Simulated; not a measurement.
Calculated ⁶⁹Ga NMR of the central transition for LiCaGaF6

Cell: a computed structure from the Materials Project (it need not be an observed phase), taken as it stands.

```cif
data_LiCaGaF6
_symmetry_space_group_name_H-M 'P-31c'
_symmetry_Int_Tables_number 163
_cell_length_a 5.1702
_cell_length_b 5.1702
_cell_length_c 9.8781
_cell_angle_alpha 90.000
_cell_angle_beta 90.000
_cell_angle_gamma 120.000
loop_
_atom_site_label
_atom_site_type_symbol
_atom_site_symmetry_multiplicity
_atom_site_Wyckoff_symbol
_atom_site_fract_x
_atom_site_fract_y
_atom_site_fract_z
Li Li 2 c 0.3333 0.6667 0.2500
Ca Ca 2 b 0.0000 0.0000 0.0000
Ga Ga 2 d 0.6667 0.3333 0.2500
F F 12 i 0.9809 0.3470 0.1403
```

One atom of each set is listed.

All values are calculated (DFT, PBE, plane waves and PAW, scalar-relativistic, 550 eV cutoff, Γ-centred 5×5×2 k-points, Fermi–Dirac smearing 0.02 eV), not measured.

⁶⁹Ga has I = 3/2 and Q = 171.0 mb (Pyykkö 2018); at 23.5 T its Larmor frequency is ν₀ = 240.8 MHz. Only the quadrupole interaction is simulated: positions count from each site's isotropic chemical shift, and J coupling is left out, as are shift anisotropy and dipolar coupling, which fast spinning averages.

Q: Simulate the second-order pattern (fast magic-angle spinning, Gaussian broadening 0.08 kHz) of site Ga (6 F at 1.92 Å).

A: The calculation gives C_Q = 2.50 MHz and η = 0.00, so ν_Q = 1.25 MHz and the centre of gravity lies at -2.69 ppm (-0.648 kHz).

| offset (kHz) | height |
| --- | --- |
| -1.684 | 0 |
| -1.635 | 2 |
| -1.585 | 5 |
| -1.536 | 6 |
| -1.486 | 6 |
| -1.436 | 6 |
| -1.387 | 6 |
| -1.337 | 6 |
| -1.288 | 6 |
| -1.238 | 7 |
| -1.188 | 7 |
| -1.139 | 7 |
| -1.089 | 11 |
| -1.040 | 43 |
| -0.990 | 81 |
| -0.940 | 67 |
| -0.891 | 52 |
| -0.841 | 46 |
| -0.792 | 43 |
| -0.742 | 41 |
| -0.692 | 41 |
| -0.643 | 40 |
| -0.593 | 41 |
| -0.544 | 42 |
| -0.494 | 44 |
| -0.444 | 48 |
| -0.395 | 53 |
| -0.345 | 64 |
| -0.296 | 89 |
| -0.246 | 100 |
| -0.196 | 39 |
| -0.147 | 3 |

An axis of threefold or higher order runs through Ga, so V_zz lies along it and η is zero.

The run behind this (18 atoms in its input) took 33 s of wall time on one thread of Arm Neoverse V1. The command was `dft run input.yaml --threads 1 --pin off --max-ram 2560MiB --backend cpu --events-out ev --progress --plain --runs-dir out`. The host was shared, and the program was a development build.
